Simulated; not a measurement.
TlF: what symmetry allows forces and stress to be

```
CELL_PARAMETERS angstrom
3.86079 0.10698 -0.03567
0.10698 3.86079 0.03567
-0.05774 0.05774 5.69824
ATOMIC_POSITIONS crystal
Tl 0.50064 0.99936 0.29356
Tl 0.98530 0.51470 0.73331
F 0.50865 0.99135 0.83856
F 0.00541 0.49459 0.13458
```

Computed with DFT PBE, scalar-relativistic, plane waves, PAW.

Plane waves to 420 eV, a k mesh through Γ of 6×6×4 on the computed 4-atom cell and Gaussian smearing (0.02 eV); no spin polarisation.

This distorted cell has space group Cm, with 2 operations.

Question: Without a calculation: in which directions can each atom feel a force?

Answer: A force must be left unchanged by every operation that keeps its atom in place, so it lies in the space that those operations leave fixed. Atoms that the group maps onto each other feel forces of one size.
```json
{"atom": "Tl1", "site symmetry": "m", "operations at the site": "2", "equivalent to atom": "1", "allowed force (Cartesian)": "in the plane normal to (0.71, 0.71, 0.00)"}
{"atom": "Tl2", "site symmetry": "m", "operations at the site": "2", "equivalent to atom": "2", "allowed force (Cartesian)": "in the plane normal to (0.71, 0.71, 0.00)"}
{"atom": "F3", "site symmetry": "m", "operations at the site": "2", "equivalent to atom": "3", "allowed force (Cartesian)": "in the plane normal to (0.71, 0.71, 0.00)"}
{"atom": "F4", "site symmetry": "m", "operations at the site": "2", "equivalent to atom": "4", "allowed force (Cartesian)": "in the plane normal to (0.71, 0.71, 0.00)"}
```

That leaves 8 independent force components of 12, tied by 2 conditions that the forces sum to zero, so 6 remain. A relaxation in this cell that keeps the symmetry moves the atoms in these directions alone.

Question: And the stress tensor?

Answer: It must be invariant under the point group, which leaves 4 independent components: xx = yy. Further linear relations between components hold in this frame.

Question: Do the computed values obey this?

Answer: Yes. Forces (eV/Å):
```
Tl1 -0.034  0.034 -0.579
Tl2  0.056 -0.056 -0.174
F3  -0.050  0.050  0.061
F4   0.028 -0.028  0.691
```

Stress (GPa, compression positive, xx yy zz yz xz xy): 0.54 0.54 3.60 -0.29 0.29 -0.80. The program imposes the same operations on density, forces and stress, so this confirms the analysis and is no independent test of the calculation.

Spin–orbit coupling is left out, which can shift energies with elements as heavy as these.

Run time: the PBE single point behind this (4 atoms in its input) took 5.8 s on one thread (processor not recorded). Launch command: `dft run input.yaml --threads 1 --pin off --max-ram 1331MiB --backend cpu --events-out ev --progress --plain --runs-dir out`. The program was a development build.
